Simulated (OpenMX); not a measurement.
InP:

```
In P
1.0
     0.00000    2.76883    2.76883
     2.76883    0.00000    2.76883
     2.76883    2.76883    0.00000
In P
1 1
Direct
  0.00000 0.00000 0.00000
  0.50000 0.50000 0.50000
```

Measurements of this composition are mostly on another form, of space group No. 216.

| Property | Result |
| --- | --- |
| Program | OpenMX 3.8.5 |
| Task | single point |
| Functional | PBE |
| Potentials or basis | OpenMX 2013 PBE set, In7.0-s3p2d2, P7.0-s2p2d1f1, grid cutoff 500 Ry |
| k mesh | 9 × 9 × 9 |
| Occupations | fermi-dirac, width 0.05 eV |
| Spin | no spin polarisation |

On this cell: pressure 1.4 GPa; largest force zero by symmetry; band gap on the k mesh none (metal or under the smearing width).

The same run follows on a disturbed copy (atoms moved at random, drawn with an rms of 0.05 Å):

```
In P
1.0
     0.00000    2.76883    2.76883
     2.76883    0.00000    2.76883
     2.76883    2.76883    0.00000
In P
1 1
Direct
  0.98367 0.00357 0.00587
  0.51503 0.50159 0.48772
```

Question: What changes?

Answer: The energy (extrapolated to zero smearing) moves by +7.6 meV/atom; pressure 1.7 GPa; largest force 0.283 eV/Å; band gap on the k mesh none (metal or under the smearing width).

Forces in eV/Å, atoms in the order of the input:
```
In  -0.146  0.092  0.223
P    0.149 -0.095 -0.221
```

Caveats: the basis of atomic orbitals isn't converged, which shifts pressures, moduli and gaps.

Time and hardware: of two timed runs behind this (PBE single point; inputs of 2 atoms), the shorter took 76 s of wall time and the longer 82 s, on one thread of Arm Neoverse V2. Launch command: `openmx InP.dat -nt 1 > InP.std`. The hosts were shared, so the times are rough.
